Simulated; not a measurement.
**KBH4: field gradients at two levels of theory**

Cell: a computed structure from the Materials Project (it need not be an observed phase).

```
K B H
1.0
     4.66337    0.00000    0.00000
     0.00000    4.67774    0.00000
    -0.00767    0.00000    6.54861
K B H
2 2 8
Direct
  0.75019 0.75000 0.75012
  0.24981 0.25000 0.24988
  0.25049 0.25000 0.74996
  0.74951 0.75000 0.25004
  0.53483 0.75000 0.14212
  0.74955 0.96359 0.35808
  0.96397 0.75000 0.14223
  0.03603 0.25000 0.85777
  0.25045 0.03641 0.64192
  0.25045 0.46359 0.64192
  0.46517 0.25000 0.85788
  0.74955 0.53641 0.35808
```

Atoms are numbered from 1 in the order listed; like atoms form one site, named after its first atom.

First run. Computed with an electronic-structure code: DFT, PBE, plane waves and PAW, scalar-relativistic, 420 eV cutoff, Γ-centred 6×6×4 k-points, Fermi–Dirac smearing 0.02 eV.

```
site  atom  V_zz (10²¹ V/m²)     η
   K     1             -0.17  0.15
  H5     5              1.78  0.00
  H6     6              1.79  0.00
```

Second run. The same atoms and settings, except that the functional is LDA.

**Question.** Given the first result, estimate the second.

**Answer.** 

| site | atom | V_zz | η | change of V_zz |
| --- | --- | --- | --- | --- |
| K | 1 | -0.16 | 0.14 | +0.01 |
| H5 | 5 | 1.79 | 0.00 | +0.01 |
| H6 | 6 | 1.79 | 0.00 | 0.00 |

No V_zz moves by more than 0.01. Sites with |V_zz| of 0.02 or less aren't listed.

The lattice is static: at room temperature BH₄ may turn and average the couplings of its hydrogen.

Of two timed runs behind this (inputs of 12 atoms), the shorter needed 17 s of wall time and the longer 18 s, on one thread of Arm Neoverse V1. Launch command: `dft run input.yaml --threads 1 --pin off --max-ram 2560MiB --backend cpu --events-out ev --progress --plain --runs-dir out`. The hosts were shared, so the times are rough. The program was a development build.
